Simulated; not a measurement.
# Chalcopyrite CdSiP2, cell of 8 atoms

Wanted: energy, pressure and frontier levels of the defect-free cell (PBEsol, HSE06 and r²SCAN).

All numbers are computed with an electronic-structure code (PAW, plane waves).

## Step 1: The system as built

8 atoms (2 Cd, 2 Si, 4 P); a = 6.595 Å, b = 6.595 Å, c = 6.595 Å, α = 129.33°, β = 129.33°, γ = 74.49°.

Steps to follow: (2) PBEsol single point at a 6×6×6 mesh, on 1 × NVIDIA GB300 Max-Q with 8 threads of Arm Neoverse-V2; (3) HSE06 single point at a 6×6×6 mesh, on 1 × NVIDIA GB300 Max-Q with 8 threads of Arm Neoverse-V2; (4) r²SCAN single point at a 6×6×6 mesh, on 1 × NVIDIA GB300 Max-Q with 8 threads of Arm Neoverse-V2.

Coordinates:

```
Cd Si P
1.0
    -2.82239    2.82237    5.25031
     2.82237   -2.82239    5.25031
     2.82236    2.82236   -5.25033
Cd Si P
2 2 4
Direct
  0.00000 0.00000 0.00000
  0.75000 0.25000 0.50000
  0.50000 0.50000 0.00000
  0.25000 0.75000 0.50000
  0.37500 0.41766 0.54266
  0.87500 0.83234 0.45734
  0.16766 0.62500 0.04266
  0.58234 0.12500 0.95734
```

## Step 2: PBEsol single point

in.yaml reads:

```yaml
crystal:
  lattice:
    - [-2.822392, 2.822366, 5.250314]
    - [2.822366, -2.822392, 5.250314]
    - [2.822361, 2.822361, -5.250328]
  atoms:
    - { symbol: Cd, position: [0.000000, 0.000000, 0.000000] }
    - { symbol: Cd, position: [0.749997, 0.249998, 0.499999] }
    - { symbol: Si, position: [0.500000, 0.500000, 0.000000] }
    - { symbol: Si, position: [0.250000, 0.750000, 0.500000] }
    - { symbol: P, position: [0.375000, 0.417660, 0.542658] }
    - { symbol: P, position: [0.875001, 0.832344, 0.457343] }
    - { symbol: P, position: [0.167660, 0.625000, 0.042658] }
    - { symbol: P, position: [0.582344, 0.125001, 0.957343] }
kpoints:
  mp_grid: { grid: [6, 6, 6] }
  band_path: { path: [VBM, CBM], npoints: 2 }
hamiltonian:
  xc: pbesol
scf:
  occupations: { method: fermi_dirac, width: 0.01 }
output:
  forces: true
  eigenvalues: true
  stress: true
  populations: true
```

Started as:

```sh
> dft run in.yaml --threads 8 --pin off --max-ram 118750MiB --runs-dir r --events-out ev --progress --plain --backend cuda --devices 0,
```

## Step 3: Single point with HSE06

Edit in.yaml of step 2 so:

```diff
@@ -18,3 +18,3 @@
 hamiltonian:
-  xc: pbesol
+  xc: hse06
 scf:
@@ -24,3 +24,2 @@
   eigenvalues: true
-  stress: true
   populations: true
```

## Step 4: r²SCAN on the same atoms

Edit in.yaml of step 3 so:

```diff
@@ -18,3 +18,3 @@
 hamiltonian:
-  xc: hse06
+  xc: r2scan
 scf:
```

What does the calculation give? Wanted: for each run, top filled to lowest empty; gap over the zone; energy; pressure.

The runs gave:

```
 level          time  top filled to lowest empty (eV)  gap over the zone (eV)  energy (eV/atom)  pressure (GPa)
PBEsol   6.1 s (GPU)                             1.24                    1.24        -2571.6196           -0.03
 HSE06  17 min (GPU)                             2.00                    2.00        -2601.9388               -
r²SCAN   9.6 s (GPU)                             1.59                    1.59        -2606.6817               -
```

At the same k points, PBEsol gives a spacing 0.75 eV smaller and r²SCAN gives a spacing 0.40 eV smaller than the 2.00 eV of HSE06. Against the measured gap of Cd2Si2P4, 2.15 eV (quoted in “Uncovering a Vital Band Gap Mechanism of Pnictides”, 2022, pmc:9109059), the PBEsol 1.24 eV is off by -42.3 %. Other levels miss it by -7 % (HSE06), -26 % (r²SCAN). The calculated gaps hold no lattice vibrations or excitons. The HSE06 single point took about 170 times as long as the PBEsol one on the same kind of device.

**Sources of the measured values.**

From “Uncovering a Vital Band Gap Mechanism of Pnictides”, 2022, pmc:9109059, for a bulk crystal of Cd2Si2P4: band gap 2.15 eV.
